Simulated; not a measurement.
BaAs2Rh2:

```
CELL_PARAMETERS angstrom
-2.03061 2.03061 6.53015
2.03061 -2.03061 6.53015
2.03061 2.03061 -6.53015
ATOMIC_POSITIONS crystal
Ba 0.00000 0.00000 0.00000
Rh 0.25000 0.75000 0.50000
Rh 0.75000 0.25000 0.50000
As 0.64524 0.64524 0.00000
As 0.35476 0.35476 0.00000
```

The cell is a database's computed one.

- Program: an electronic-structure code
- Task: relaxation of cell and atoms
- Functional: BLYP
- Dispersion: D4
- Potentials or basis: built-in PAW
- Cutoff: 420 eV (not typed: the program's choice for these potentials)
- k mesh: 9 × 9 × 9
- Occupations: fermi-dirac, width 0.05 eV
- Spin: no spin polarisation

At the start: volume 21.54 Å³/atom.

Q: Where does the relaxation end?

A: It ends after 4 steps and the volume is 21.37 Å³/atom (-0.8 %); space group I4/mmm (No. 139, to 0.05 Å).

The path:
| step | energy change (eV) | largest force (eV/Å) | volume (Å³) |
| --- | --- | --- | --- |
| 1 | 0.0000 | 0.6760 | 107.71 |
| 2 | -0.0268 | 0.2219 | 105.59 |
| 3 | -0.0337 | 0.0012 | 106.84 |
| 4 | -0.0335 | 0.0013 | 106.84 |

Final structure:
```
Ba Rh As
1.0
    -2.03320    2.03320    6.46138
     2.03320   -2.03320    6.46138
     2.03320    2.03320   -6.46138
Ba Rh As
1 2 2
Direct
  0.00000 0.00000 0.00000
  0.25000 0.75000 0.50000
  0.75000 0.25000 0.50000
  0.64115 0.64115 0.00000
  0.35885 0.35885 0.00000
```

Caveat: the plane-wave basis is chosen anew once the cell has moved, so the energies of steps on either side of that aren't comparable; pairwise dispersion overbinds metals, which lowers pressure and volume; the PAW data sets come from PBE, with cores solved anew for the run's functional, which leaves a small shift of forces and pressure.

The BLYP+D4 cell relaxation behind this (5 atoms in its input) needed 31 s of wall time on 2 threads of Intel Xeon Platinum 8488C (Sapphire Rapids), with a peak memory of 0.7 GiB. The command was `dft run input.yaml --threads 2 --pin off --max-ram 5632MiB --backend cpu --events-out ev --progress --plain --runs-dir out`. The host was shared, so the time is rough. The program was a development build.
